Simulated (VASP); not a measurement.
TiS2 under changes of volume

One of the cells (19.522 Å³/atom); the others are scaled copies at fixed shape and fractional positions:

```xyz
3
Lattice="3.4346 0.0000 0.0000 -1.7173 2.9744 0.0000 0.0000 0.0000 5.7327" Properties=species:S:1:pos:R:3 pbc="T T T"
Ti    0.0000    0.0000    0.0000
S     1.7173    0.9915    4.2995
S     0.0000    1.9830    1.4332
```

| Item | Value |
| --- | --- |
| Program | VASP 6.6.1 |
| Functional | PBEsol |
| Potentials or basis | VASP PAW PBE potentials, release 64 (Ti_sv, S) |
| Cutoff | 520 eV |
| k mesh | 9 × 9 × 5 |
| Occupations | fermi-dirac, width 0.05 eV |
| Spin | no spin polarisation |

```tsv
volume (Å³/atom)	energy over the lowest point (meV/atom)	pressure (GPa)	largest force (eV/Å)
17.991	3.89	2.7	0.467
18.374	0.00	0.4	0.206
18.756	1.37	-1.7	0.035
19.522	17.88	-5.2	0.469
19.905	?	?	?
20.287	49.86	-8.2	0.843
```

Question: What does the run at 19.905 Å³/atom give?

Answer: Energy over the lowest point 32.13 meV/atom; pressure -6.8 GPa; largest force 0.662 eV/Å.

Worked out: A Birch-Murnaghan fit of order 3 (a polynomial in V^(-2/3)) to the other rows has its minimum at 18.46 Å³/atom with B0 = V·E''(V) = 104 GPa and B' = 4.0 at fixed shape and positions, which overstates the stiffness. It gives 32.15 meV/atom at 19.905 Å³/atom, against the run's 32.13, and -dE/dV = -6.7 GPa, against -6.8.

Energies are extrapolated to zero smearing.

Caveats: the PAW data sets were made with another functional, which shifts forces and pressure a little; this functional lacks dispersion, which binds the layers, so the pressure and a relaxed spacing across them are unreliable (some runs).

Cost: 6 timed runs behind this (PBEsol equation of state; inputs of 3 atoms) needed 37 to 43 s of wall time each (median 40 s), on one MPI rank of AMD EPYC 9R14 (Zen 4). Launch command: `mpirun -np 1 vasp_std > vasp.out`. The hosts were shared with other jobs, which can slow a run.
